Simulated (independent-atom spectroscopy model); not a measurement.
**MnWO₄: electron backscattering and penetration**

Material: MnWO₄, density 7.24 g/cm³ (from a cell in the Crystallography Open Database). Simulated by single-scattering Monte Carlo in a thick homogeneous target (6000 tracks per energy, so values carry statistical noise): Dirac partial-wave elastic cross sections of free atoms and continuous slowing down by the Joy-Luo formula, without straggling or secondary electrons. Tracks are followed down to 3 % of the beam energy or 100 eV, whichever is larger.

Beam tilt 0° from the normal.

| beam (keV) | backscatter coefficient | mean exit energy / beam energy | depth holding 99 % of tracks (nm) | median deposition depth (nm) | radius holding 90 % of exits (nm) |
| --- | --- | --- | --- | --- | --- |
| 2 | 0.32 | 0.70 | 41 | 12 | 18 |
| 7 | 0.34 | 0.73 | 250 | 76 | 130 |
| 50 | 0.37 | 0.72 | 5800 | 1700 | 3300 |

Run: 1.4 s of CPU time on 1 thread of Intel(R) Xeon(R) Processor @ 2.60GHz (shared host), peak memory 0.87 GiB.
